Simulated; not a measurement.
Runs of the program on NaFeAs. The structure is tetragonal, space group P4/nmm (No. 129). The conventional cell has a = 3.877 Å, b = 3.877 Å, c = 7.322 Å, α = 90.00°, β = 90.00°, γ = 90.00°. As (site symmetry 4mm) is surrounded by 4 Fe at 2.49 Å. Around Fe (site symmetry -4m2) lie 4 As at 2.49 Å and 4 Fe at 2.74 Å. Around Na (site symmetry 4mm) lie 5 As at 2.94 to 3.14 Å and 4 Fe at 3.26 Å. The cell is a database's computed one.

| task | spin | cell | k mesh | smearing | points for each segment of the path | gap on the mesh (eV) | pressure (GPa) | moment (μB) | largest force (eV/Å) |
| --- | --- | --- | --- | --- | --- | --- | --- | --- | --- |
| band structure | collinear, ferromagnetic start | as given | 7 × 7 × 4 | fermi-dirac 0.05 eV | 14 | none | -2.0 | 4.58 | 0.46 |
| relaxation of cell and atoms | collinear, ferromagnetic start | relaxed | 7 × 7 × 4 | fermi-dirac 0.05 eV | - | none | 0.0 | 2.54 | - |
| band structure | non-collinear, ferromagnetic start, SOC | as given | 5 × 5 × 3 | fermi-dirac 0.05 eV | 14 | none | (a) | 3.84 | 0.70 |
| single point | collinear, ferromagnetic start | as given | 7 × 7 × 4 | gaussian 0.011 eV | - | none | -2.1 | (b) | 0.46 |

Alike in all rows: level PBE; potentials or basis built-in PAW; cutoff (eV) 420.

Question: Fill in the values left out.

Answer: (a) -3.3; (b) 4.54.

Caveats: the plane-wave basis is chosen anew once the cell has moved, so the energies of steps on either side of that aren't comparable (some runs); the thresholds are loose for stress (some runs).

A k mesh can miss the band edges, and rows without SOC leave out spin-orbit coupling on As.

A gap of «none» marks a metal or a gap under the smearing width.

Wall time of the runs with 6 atoms in the input: PBE single point, 17 s; PBE band structure, 37 s; PBE cell relaxation, 2.4 min; PBE band structure with spin-orbit coupling, 7.8 min. They ran on 2 threads of Arm Neoverse V1. Launch command: `dft run input.yaml --threads 2 --pin off --max-ram 5632MiB --backend cpu --events-out ev --progress --plain --runs-dir out`. The times give a sense of scale, and aren't a controlled comparison. The hosts were shared, so the times are rough. The program was a development build.
